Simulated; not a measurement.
Structures of SiNi₃: which is lowest?

Plane-wave DFT with scalar-relativistic PAW potentials, cutoff 500 eV, Γ-centred meshes chosen by cell and gap, Gaussian smearing with energies taken to zero width. Every cell was relaxed (cell and atoms) in a run of its own, within the symmetry of its start. Functional: r2SCAN.

Relaxed structures (starts from databases or built by putting these elements on another compound's sites):
A. Fm-3m, 4 atoms in the computed cell, a = 5.514 Å; sites (symmetry × multiplicity) Si m-3m × 4, Ni -43m × 8 + m-3m × 4; start: built
B. Pm-3m, 4 atoms in the computed cell, a = 3.465 Å; sites (symmetry × multiplicity) Si m-3m × 1, Ni 4/mm.m × 3; start: database

Q: Rank them by energy. Could pressure change the order?

A:
```csv
structure,group,E − E(lowest) (meV/atom),V (Å³/atom),gap on mesh (eV)
B,Pm-3m,0.0,10.40,0.00
A,Fm-3m,82,10.48,0.00
```

B is lowest, 82 meV/atom under A. The lowest is also the densest of these, so pressure wouldn't bring one of the others in at first order. Other structures may lie lower than all of these, and vibrations aren't counted.

Spin polarisation was left out, and a magnetic state may lie lower.

Two timed runs behind this (r2SCAN cell relaxation; inputs of 4 atoms) needed 25 s of wall time each, on one thread of AMD EPYC 9R45 (Zen 5). Launch command: `dft run input.yaml --threads 1 --pin off --max-ram 3072MiB --backend cpu --events-out ev --progress --plain --runs-dir out`. The hosts were shared, so the times are rough. The program was a development build.
